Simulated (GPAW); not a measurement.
# ZrS2 (P-3m1) in GPAW: notebook, part 2 of 2

GPAW 26.7.0. Earlier steps stand in the parts before.

## Step 5: Band structure, LDA

File run.py:

```python
from ase.dft.bandgap import bandgap
from ase.io import read, write
from ase.units import GPa
from gpaw import GPAW, PW

atoms = read('POSCAR')

calc = GPAW(mode=PW(600),
            xc='LDA',
            kpts={'size': (8, 8, 5), 'gamma': True},
            occupations={'name': 'fermi-dirac', 'width': 0.05},
            nbands=24,
            convergence={'density': 1e-05, 'energy': 1e-05},
            maxiter=150,
            txt='gpaw.txt')
atoms.calc = calc
energy = atoms.get_potential_energy()
forces = atoms.get_forces()
stress = atoms.get_stress()
calc.write('gs.gpw')
write('result.traj', atoms)
print(f'Energy: {energy:.6f} eV')
print('Forces (eV/A):')
print(forces.round(4))
print('Stress (GPa):', (stress / GPa).round(3))
print('Fermi level:', round(calc.get_fermi_level(), 4), 'eV')
print(f'Gap: {bandgap(calc)[0]:.4f} eV, direct: {bandgap(calc, direct=True)[0]:.4f} eV')

path = atoms.cell.bandpath('GMKGALHA,LM,KH', npoints=100, eps=1e-4)
bs_calc = calc.fixed_density(kpts=path, symmetry='off', nbands=39,
                             convergence={'bands': 'CBM+6.0', 'eigenstates': 1e-6}, txt='bands.txt')
bs = bs_calc.band_structure()
bs.write('bs.json')
print(f'Gap on the path: {bandgap(bs_calc)[0]:.4f} eV')
```

File POSCAR:

```
ZrS2
1.0
    3.6913825498      0.0000000000      0.0000000000
   -1.8456912749      3.1968310632      0.0000000000
    0.0000000000      0.0000000000      6.0410770100
Zr S
1 2
Direct
    0.0000000000      0.0000000000      0.0000000000
    0.3333333333      0.6666666667      0.2379099700
    0.6666666667      0.3333333333      0.7620900300
```

Potentials or basis: the program's PAW data sets (release 1.2.1) made for this functional, pw.

The run is started by

```console
> OMP_NUM_THREADS=1 python run.py
```

gpaw.txt:

```text
__  _  _
 | _ |_)|_||  |
 |__||  | ||/\| - 26.7.0

Input parameters:
  mode=PW(ecut=600.0),
  convergence={'density': 1e-05, 'energy': 1e-05},
  kpts=MonkhorstPack(size=(8, 8, 5), gamma=True),
  maxiter=150,
  nbands=24,
  occupations=Occupations(name='fermi-dirac', width=0.05),
  xc=XC(name='LDA')

Diagonalizing LCAO Hamiltonian
Converting LCAO to pw mode

            S

        S

       Zr

Atoms  # Å, Bohr magnetons
|   | symbol |         x |        y |        z |    initial magnetic moments |
|---|--------|-----------|----------|----------|-----------------------------|
| 0 |     Zr |  0.000000 | 0.000000 | 0.000000 | ( 0.0000,  0.0000,  0.0000) |
| 1 |      S | -0.000000 | 2.131221 | 1.437232 | ( 0.0000,  0.0000,  0.0000) |
| 2 |      S |  1.845691 | 1.065610 | 4.603845 | ( 0.0000,  0.0000,  0.0000) |

Unit cell  # Å
| periodic |         x |        y |        z |  lengths |     angles |
|----------|-----------|----------|----------|----------|------------|
|      yes |  3.691383 | 0.000000 | 0.000000 | 3.691383 |  90.000000 |
|      yes | -1.845691 | 3.196831 | 0.000000 | 3.691383 |  90.000000 |
|      yes |  0.000000 | 0.000000 | 6.041077 | 6.041077 | 120.000000 |

Number of symmetries: 12
Symmetry operations  # r_c * U_cc + t_c -> r_c
|    | kind |            matrix            |
|----|------|------------------------------|
|  0 |  σ   |  1, 1, 0,  0,-1, 0,  0, 0, 1 |
|  1 |  S6  |  1, 1, 0, -1, 0, 0,  0, 0,-1 |
|  2 |  E   |  1, 0, 0,  0, 1, 0,  0, 0, 1 |
|  3 |  C2  |  1, 0, 0, -1,-1, 0,  0, 0,-1 |
[... 138 lines left out ...]
maximum number of iterations: 150

SCF iterations
|iter     | |      energy | eigst |  dens |
|---------|-|-------------|-------|-------|
|iter:   1| |  -23.041359 | +0.18 |       |
|iter:   2| |  -22.871021 | -1.49 | -1.04 |
|iter:   3| |  -22.285982 | -1.19 | -1.09 |
|iter:   4| |  -22.265708 | -2.28 | -1.57 |
|iter:   5| |  -22.257216 | -2.91 | -1.83 |
|iter:   6| |  -22.254363 | -3.71 | -2.06 |
|iter:   7| |  -22.254360 | -5.28 | -3.30 |
|iter:   8| |  -22.254361c| -6.60 | -3.75 |
|iter:   9| |  -22.254361c| -7.50c| -4.81 |
|iter:  10| |  -22.254361c| -8.08c| -5.44c|

Converged in 10 steps
Energy contributions relative to reference atoms: (reference = -119435.730582)

Energy contributions:
  Kinetic:          12.442153
  Coulomb:         -16.846672
  Zero:              0.479856
  External:          0.000000
  Xc:              -18.329696
  Entropy:          -0.000005
  Spinorbit:         0.000000
  ----------------------------
  Free energy:     -22.254364
  Extrapolated:    -22.254361

dipole moment: (-6.750188, -11.691668, -22.093838)  # |e|*Ang

Fermi level: 4.799
Eigenvalues  # (at kpt = [0.000, 0.000, 0.000])
| band index |      eig [eV] | occ [0-2] |
|------------|---------------|-----------|
|          0 |       -44.520 |     2.000 |
|        ... |               |           |
|          4 |        -8.222 |     2.000 |
|          5 |        -6.800 |     2.000 |
|          6 |         0.061 |     2.000 |
|          7 |         1.555 |     2.000 |
|          8 |         1.555 |     2.000 |
|          9 |         4.252 |     2.000 |
[... 8 lines left out ...]
|         18 |        10.051 |     0.000 |
|         19 |        13.767 |     0.000 |
|        ... |               |           |
|         23 |        18.109 |     0.000 |

Gap: 0.935 eV
Transition (v -> c):
  (s=0, k=5, n=11, [0.12, 0.00, 0.00]) -> (s=0, k=39, n=12, [0.50, 0.50, 0.40])
Direct/indirect transitions are different
Direct gap: 1.530 eV
Transition at: (s=0, k=0, n=11, [0.00, 0.00, 0.00])

Forces  # eV/Ang
|        x |        y |        z |
|----------|----------|----------|
|  0.00000 |  0.00000 |  0.00000 |  # Zr   0
| -0.00000 |  0.00000 | -0.34151 |  # S    1
|  0.00000 | -0.00000 |  0.34151 |  # S    2

Stress tensor  # eV/Ang^3
|        x |        y |        z |
|----------|----------|----------|
| 0.034669 | 0.000000 | 0.000000 |
| 0.000000 | 0.034669 | 0.000000 |
| 0.000000 | 0.000000 | 0.023453 |

# Writing to gs.gpw (mode='')
```

stdout:

```text
Energy: -22.254361 eV
Forces (eV/A):
[[ 0.      0.      0.    ]
 [-0.      0.     -0.3415]
 [ 0.     -0.      0.3415]]
Stress (GPa): [5.555 5.555 3.758 0.    0.    0.   ]
Fermi level: 4.7991 eV
Gap: 0.9355 eV, direct: 1.5305 eV
Gap on the path: 0.9066 eV
```

bands.txt:

```text
Diagonalizing LCAO Hamiltonian
Converting LCAO to pw mode
convergence criteria:
- Maximum integral of absolute [eigenst]ate change: 1e-06 eV^2 / valence electron
maximum number of iterations: 150

SCF iterations
|iter     | |      energy | eigst |  dens |
|---------|-|-------------|-------|-------|
|iter:   1| |             | +0.93 |       |
[... 105 lines left out ...]
         [0.33333333, 0.33333333, 0.0625    ],
         [0.33333333, 0.33333333, 0.125     ],
         [0.33333333, 0.33333333, 0.1875    ],
         [0.33333333, 0.33333333, 0.25      ],
         [0.33333333, 0.33333333, 0.3125    ],
         [0.33333333, 0.33333333, 0.375     ],
         [0.33333333, 0.33333333, 0.4375    ],
         [0.33333333, 0.33333333, 0.5       ]])),
  maxiter=150,
  nbands=39,
  occupations=Occupations(name='fermi-dirac', width=0.05),
  symmetry=Symmetry(point_group=False, time_reversal=False),
  xc=XC(name='LDA')
```

Hardware: 1 thread of Arm Neoverse V2, shared host.

Results:

```yaml
Free_energy: -22.2544 eV
Pressure: -5.0 GPa
Largest_force: 0.342 eV/Å
Band_gap_on_the_k_mesh: 0.94 eV, indirect (least direct gap 1.53 eV)
Band_gap_along_the_path: 0.91 eV, indirect (least direct gap 1.53 eV)
```

Forces on the atoms (eV/Å):
```
Zr   0.000  0.000  0.000
S    0.000  0.000 -0.342
S    0.000  0.000  0.342
```

Stress tensor (GPa, compression positive):
```
-5.55  0.00  0.00
 0.00 -5.55  0.00
 0.00  0.00 -3.76
```

Levels at the corners of the path, in eV from the valence-band top:
```csv
point,band 10,band 11,band 12,band 13,band 14,band 15
Γ,-0.09,-0.09,-0.06,1.47,1.47,2.30
M,-2.39,-1.69,-1.18,1.09,3.13,3.39
K,-1.99,-1.99,-1.43,2.07,3.09,3.09
Γ,-0.09,-0.09,-0.06,1.47,1.47,2.30
A,-1.66,-0.19,-0.19,1.45,1.45,2.62
L,-2.23,-0.98,-0.79,0.91,3.13,3.39
H,-1.89,-1.75,-1.75,2.17,2.82,2.82
A,-1.66,-0.19,-0.19,1.45,1.45,2.62
L,-2.23,-0.98,-0.79,0.91,3.13,3.39
M,-2.39,-1.69,-1.18,1.09,3.13,3.39
K,-1.99,-1.99,-1.43,2.07,3.09,3.09
H,-1.89,-1.75,-1.75,2.17,2.82,2.82
```

## Step 6: Overview

```tsv
level	potentials or basis	spin	k mesh	band points	spin axis theta (degrees)	spin axis phi (degrees)	soc after scf	gap on the mesh (eV)	pressure (GPa)	largest force (eV/Å)
PBEsol	PAW data sets generated in the run's folder for this functional, pw	off	8 × 8 × 5	100	-	-	-	0.98	-2.8	0.17
PBE	GPAW PAW data sets (gpaw-data 1.2.1), pw	off	8 × 8 × 5	100	-	-	-	1.05	0.2	0.02
PBE	GPAW PAW data sets (gpaw-data 1.2.1), pw	SOC, no magnetisation	6 × 6 × 4	60	90	0	second variation	1.05	0.2	0.01
LDA	the program's PAW data sets (release 1.2.1) made for this functional, pw	off	8 × 8 × 5	100	-	-	-	0.94	-5.0	0.34
```

Alike in all rows: task band structure; cell as given; cutoff (eV) 600; smearing fermi-dirac 0.05 eV.

Caveats: this functional lacks dispersion, which binds the layers, so the pressure and a relaxed spacing across them are unreliable (some runs); spin-orbit coupling was added after a scalar SCF, so levels and gaps hold it while energy, forces, pressure and moments don't (some runs); this program's spin-orbit splittings come out too wide for heavy elements (some runs).

Total energies depend on the potentials used, so only differences within one code and one set of settings carry meaning.

## Step 7: How close it comes

Step 2. A measured gap of ZrS2 is 1.68 eV (indirect; quoted in “Stress-Tuned Optical Transitions in Layered 1T-MX2 (M= Hf, Zr, Sn; X= S, Se) Crystals”, 2022, arxiv:2210.12074); the calculated 0.95 eV misses it by -0.73 eV. Spin-orbit coupling on Zr is left out. The value is that of PBEsol, without temperature or zero-point motion. Semilocal functionals fall short of measured gaps as a rule. The cell is a database's relaxed one, not the measured one, which moves gaps too.

Step 3. Against the measured gap of ZrS2, 1.68 eV (indirect; quoted in “Stress-Tuned Optical Transitions in Layered 1T-MX2 (M= Hf, Zr, Sn; X= S, Se) Crystals”, 2022, arxiv:2210.12074), the calculated 1.03 eV is off by -0.65 eV. Spin-orbit coupling on Zr is left out. The value is that of PBE, without temperature or zero-point motion. Semilocal functionals fall short of measured gaps as a rule. The cell is a database's relaxed one, not the measured one, which moves gaps too.

Step 4. A measured gap of ZrS2 is 1.68 eV (indirect; quoted in “Stress-Tuned Optical Transitions in Layered 1T-MX2 (M= Hf, Zr, Sn; X= S, Se) Crystals”, 2022, arxiv:2210.12074); the calculated 1.02 eV misses it by -0.66 eV. The value is that of PBE, without temperature or zero-point motion. Semilocal functionals fall short of measured gaps as a rule. The cell is a database's relaxed one, not the measured one, which moves gaps too.

Step 5. Measured gap of ZrS2: 1.68 eV (indirect; quoted in “Stress-Tuned Optical Transitions in Layered 1T-MX2 (M= Hf, Zr, Sn; X= S, Se) Crystals”, 2022, arxiv:2210.12074). This calculation gives 0.91 eV (-0.77 eV). Spin-orbit coupling on Zr is left out. The value is that of LDA, without temperature or zero-point motion. Semilocal functionals fall short of measured gaps as a rule. The cell is a database's relaxed one, not the measured one, which moves gaps too.
